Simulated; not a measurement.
## Energy landscape near a YN structure

The calculation used an electronic-structure code, DFT PBE, scalar-relativistic, plane waves, PAW.

Cutoff 420 eV; k points 12×12×8 on the computed 4-atom cell (Γ-centred); Gaussian smearing, width 0.05 eV; no spin polarisation.

Reference cell:

```xyz
4
Lattice="4.0399 0.0000 0.0000 -2.0199 3.4986 0.0000 0.0000 0.0000 4.9298" Properties=species:S:1:pos:R:3 pbc="T T T"
Y     0.0000    2.3324    3.6974
Y     2.0199    1.1662    1.2325
N     0.0000    2.3324    1.2325
N     2.0199    1.1662    3.6974
```

Each variant moves atoms of this cell by the vectors given, if any (Å), and then applies a symmetric strain (tensor components, Cartesian axes). The reference cell isn't relaxed at this level. Energies are per atom at zero smearing, counted from the lowest variant. Pressure is positive in compression.

1. strain (xx yy zz yz xz xy, %) 0.71 0.71 3.71 0.00 0.00 0.00
2. strain (xx yy zz yz xz xy, %) 4.74 4.74 3.24 0.00 0.00 0.00
3. strain (xx yy zz yz xz xy, %) 0.61 1.65 -4.87 1.17 0.00 0.00; moves: Y1 (-0.101, 0.068, -0.095); Y2 (-0.101, -0.068, 0.095); N3 (0.101, -0.032, -0.100); N4 (0.101, 0.032, 0.100)
4. strain (xx yy zz yz xz xy, %) 0.76 0.76 -0.74 0.00 0.00 0.00
5. strain (xx yy zz yz xz xy, %) 1.40 1.40 -1.60 0.00 0.00 0.00

```
result  ΔE (meV/atom) P (GPa) largest force (eV/Å) gap on mesh (eV)
     A          110.0   -13.08                  0.00              0.84
     B            0.0    -1.92                  0.00              0.73
     C           26.0    -6.83                  0.00              0.82
     D            5.2    -2.12                  0.00              0.71
     E          173.8     5.30                  2.40              1.08
```

Q: Which variant gave which result?

A: A is 2, B is 4, C is 1, D is 5, E is 3. The pressure falls as the cell grows: from the smallest volume to the largest the variants are 3, 4, 5, 1, 2.

This form isn't the usual stable structure of the compound.

Time and hardware: 5 timed runs behind this (PBE single point; inputs of 4 atoms) took 13 to 57 s of wall time each (median 13 s), on one thread (processor not recorded). Launch command: `dft run input.yaml --threads 1 --pin off --max-ram 1331MiB --backend cpu --events-out ev --progress --plain --runs-dir out`. The program was a development build.
